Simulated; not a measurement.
**ZnSe: how the axes shrink under pressure**

ZnSe, P6_3mc, a = 3.999 Å, c = 6.571 Å. This isn't the usual stable structure of the compound. The program: r2SCAN, PAW, 500 eV, Γ-centred 12×12×4 mesh on 4 atoms, Gaussian smearing 0.02 eV; no spin polarisation. Cell and atoms are relaxed at each pressure, and no other structure is tried; the real crystal is known to change phase within this range, so the rows at high pressure are metastable. y = 100 ln(c/c0) with c0 = 6.5707 Å, so nearly a change in per cent. The pressures are the targets, met within 0.02 GPa.

```tsv
P (GPa)	y	100 ln(a/a0)
-3.0	?	?
0.0	0.00	0.00
3.0	-1.31	-1.44
8.0	-3.03	-3.42
15.0	-4.85	-5.65
30.0	-7.37	-9.33
60.0	-8.89	-15.23
```

Question: Fit y = c1 P + c2 P² to the other rows, give the linear compressibility along c, and predict the missing y.

Answer: Least squares on the rows shown. y = −0.3664 P + 0.003656 P². The linear compressibility along c is −c1/100 = 3.66 per TPa, against 3.97 along a from the same fit to the last column (its missing entry is 1.77): the crystal is about as stiff along both at low pressure, though at 60 GPa 100 ln(a/a0) is -15.2 and y -8.9. The runs next to zero pressure give 4.92 and 5.37, so a parabola over the whole range misstates the start. With a term in P³ added, the coefficient of P becomes -0.4336, 18 % more, which shows how far this figure hangs on the form. At P = -3.0 the fit asked for gives 1.13. The run gave 1.64, so the fit is 0.51 too low, 4.8 % of the span of the series, against an rms of 0.25 on the fitted rows. The row lies outside the fitted range. With a term in P³ added, a fit to the same known rows predicts 1.37, which recovers part of the miss; the known rows don't hold the rest. The parabola turns at P = 50.1, between the two outer rows, which can neither show nor exclude a turn there.

The mesh isn't the same in all rows (12×12×4, 12×12×6).

Cost: 7 runs of about 8.9 core-minutes in all, on Intel Xeon 6975P-C (Granite Rapids) (shared hosts).